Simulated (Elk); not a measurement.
## MgO in Elk: the effect of functional

The system is MgO.

```
Mg O
1.0
     0.00000    2.09700    2.09700
     2.09700    0.00000    2.09700
     2.09700    2.09700    0.00000
Mg O
1 1
Cartesian
  0.0000 0.0000 0.0000
  2.0970 2.0970 2.0970
```

The cell is a database's computed one.

Alike in all runs:

```yaml
Program: Elk 11.2.3 (patched build)
Task: band structure
Potentials_or_basis: APW+lo
rgkmax: 8
k_mesh: 11 × 11 × 11
Occupations: fermi-dirac, width 0.05 eV
Spin: no spin polarisation
```

```csv
functional,gap on the mesh (eV)
PBEsol,4.77
LDA,4.78
TB-mBJ,?
```

Task: What does the run with functional TB-mBJ give?

Result: gap on the mesh 7.16 eV.

Caveats: this is a model potential without an energy functional, so only levels have meaning (some runs).

Run times: 3 timed runs behind this (inputs of 2 atoms) took 5.4 to 25 s of wall time each, on 4 threads of Arm Neoverse V2. The hosts were shared, so the times are rough.
